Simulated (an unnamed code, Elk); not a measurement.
## How settings move the results for Pb

```
Pb
1.0
     0.00000    2.46980    2.46980
     2.46980    0.00000    2.46980
     2.46980    2.46980    0.00000
Pb
1
Cartesian
  0.0000 0.0000 0.0000
```

The cell is a measured one (Crystallography Open Database entry 9012959); the temperature and pressure of the measurement aren't taken into account, and nothing was relaxed. It is an old determination, and later ones may differ.

No spin–orbit coupling, which matters for the heavy atoms here.

Sphere radii of the base run: Pb 2.80 bohr.

All numbers below come from Elk 11.2.3 with local patches, DFT, PBE, all-electron APW+lo, Dirac cores, scalar-relativistic bands.

Numerical set-up: a Γ-centred 10×10×10 k mesh, Fermi–Dirac smearing of 0.0544 eV, R·Kmax = 8 on the mean sphere radius, lmax = 10, no spin polarisation; the unnamed code's LAPW agrees with Elk's plain run of this crystal in finding no gap (where the two part, Elk's levels and gaps are left out). One setting is then changed at a time.

| k mesh | free energy less the base's (meV/atom) | Pb 1s below the Fermi level (eV) | charge in the sphere of Pb (e) | loops | basis size at Γ |
| --- | --- | --- | --- | --- | --- |
| 10×10×10 (base) | 0.0 | 87977.75 | 80.330 | 17 | 80 |
| 2×2×2 | ? | 87979.75 | 80.331 | 17 | 80 |
| 5×5×5 | ? | 87977.41 | 80.328 | 17 | 80 |
| 8×8×8 | -14.0 | 87977.66 | 80.334 | 17 | 80 |
| 14×14×14 | -4.5 | 87977.73 | 80.332 | 17 | 80 |

(1) Fill in "free energy less the base's (meV/atom)" for the row "5×5×5".

(2) What belongs in the row "2×2×2", column "free energy less the base's (meV/atom)"?

Answers

(1) 31.9.

(2) -1728.

Wall times: unnamed code, 10 s, on one thread of various Arm Neoverse and Intel Xeon processors (where recorded). Time covers all that its run computed. Some hosts were shared, so the times are rough. The unnamed code was a development build.
